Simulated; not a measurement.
# Strain and the gap of YN (P6_3/mmc)

A 4-atom cell of YN (P6_3/mmc) from a materials database, relaxed with r2SCAN in a plane-wave code. It is hexagonal, P6_3/mmc (No. 194); conventional cell a = 4.019 Å, c = 4.904 Å, 17.15 Å³ an atom. Y has 5 N at 2.32–2.45 Å; N has 5 Y at 2.32–2.45 Å.

The axes x, y and z are those of this cell:
```
Y N
1.0
     4.01900    0.00000    0.00000
    -2.00950    3.48056    0.00000
     0.00000    0.00000    4.90399
Y N
2 2
Cartesian
  0.0000 2.3204 3.6780
  2.0095 1.1602 1.2260
  0.0000 2.3204 1.2260
  2.0095 1.1602 3.6780
```

Unstrained: With PBE the valence top lies at Γ and the conduction bottom at K, 0.725 eV higher; the smallest vertical gap, at K, is 0.986 eV. r2SCAN gives an indirect gap of 1.108 eV, from Γ to K; the least direct gap is 1.371 eV at K. With HSE06 the valence top lies at Γ and the conduction bottom at K, 1.689 eV higher; the smallest vertical gap, at K, is 1.977 eV. Meshes: PBE 12×12×6, r2SCAN 12×12×6, HSE06 6×6×4. Strains are changes of length per length, and xy shears are angles. After each strain the atoms were relaxed again with r2SCAN within the symmetry that the strain leaves, so tilts or polar shifts that break it weren't tested; points keep the names that they have in the unstrained zone. Spin-unpolarised throughout; all numbers are computed.

Changes of the least gap in eV (an overlap counts as a negative gap):

| strain | volume change (%) | space group | PBE | r2SCAN | HSE06 | energy rise, r2SCAN (meV/atom) |
| --- | --- | --- | --- | --- | --- | --- |
| biaxial -5.56 % in x and y, z held | -10.8 | P6_3/mmc | -0.186 | -0.194 | -0.154 | 130.4 |
| isotropic +0.3 % on every length | +0.9 | P6_3/mmc | +0.010 | +0.010 | +0.008 | 0.6 |
| uniaxial +0.93 % along y | +0.9 | Cmcm | +0.004 | +0.004 | +0.006 | 0.9 |
| xy shear, engineering strain (angle) +2.09 % | 0.0 | P2_1/m | 0.000 | 0.000 | -0.001 | 0.5 |

Biaxial -5.56 % in x and y, z held. HSE06: the gap goes from 1.689 to 1.535 eV (-0.154 eV); it turns from indirect (Γ → K) to direct (K). Stress change with r2SCAN, compression positive: xx +25.59, yy +25.59, zz +9.20 GPa.

Isotropic +0.3 % on every length. HSE06: the gap goes from 1.689 to 1.697 eV (+0.008 eV). Stress change with r2SCAN, compression positive: xx -1.17, yy -1.17, zz -1.29 GPa. For HSE06, dE_g/d ln V = 1.0 eV over this step.

Uniaxial +0.93 % along y, other directions held. HSE06: the gap goes from 1.689 to 1.695 eV (+0.006 eV). Stress change with r2SCAN, compression positive: xx -1.26, yy -1.69, zz -0.69 GPa.

Xy shear, engineering strain (angle) +2.09 %. HSE06: the gap goes from 1.689 to 1.688 eV (-0.001 eV); the edges go from Γ → K to Γ → (1/3, 0.339, 0). Stress change with r2SCAN, compression positive: xx -0.06, yy +0.02, zz -0.02, xy -0.44 GPa.

The meshes of the hybrids are coarse, so their gaps aren't converged to the digits shown.

Wall-clock times with 4 atoms in the input: PBE single point (5 runs), 1.5 to 5.7 s each; r2SCAN single point (5 runs), 3.2 to 15 s each; HSE06 single point (5 runs), 33 to 53 s each. They ran on 4 threads of Arm Neoverse V2. Launch command: `dft run input.yaml --threads 4 --pin off --max-ram 4608MiB --backend cpu --events-out ev --progress --plain --runs-dir out`. The times give a sense of scale, and aren't a controlled comparison. The hosts were shared with other jobs. The program was a development build.
